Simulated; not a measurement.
**Mg2Ge: equation of state with PBE**

Crystal: Mg2Ge.

```
Ge Mg
1.0
     0.00000    3.18900    3.18900
     3.18900    0.00000    3.18900
     3.18900    3.18900    0.00000
Ge Mg
1 2
Direct
  0.00000 0.00000 0.00000
  0.75000 0.75000 0.75000
  0.25000 0.25000 0.25000
```

| Item | Value |
| --- | --- |
| Program | unnamed code |
| Task | equation of state |
| Functional | PBE |
| Potentials or basis | built-in PAW |
| Cutoff | 420 eV |
| Density cutoff | 1680 eV |
| k mesh | 7 × 7 × 7 |
| Occupations | fermi-dirac, width 0.05 eV |
| Spin | no spin polarisation |

```json
{
 "Equilibrium volume": "22.05 Å³/atom",
 "Bulk modulus": "50 GPa",
 "Pressure derivative of the bulk modulus": "4.1"
}
```

Energy against volume, from the lowest point:
```tsv
volume (Å³/atom)	energy (meV/atom)
20.324	24.21
20.756	13.12
21.188	5.62
21.621	1.35
22.053	0.00
22.486	1.29
22.918	4.98
```

All runs of the series together: 11 s on 2 threads of Arm Neoverse N1, on a shared host.

PBE usually gives volumes a little too large and moduli too small. Zero-point motion and thermal expansion aren't in these numbers.
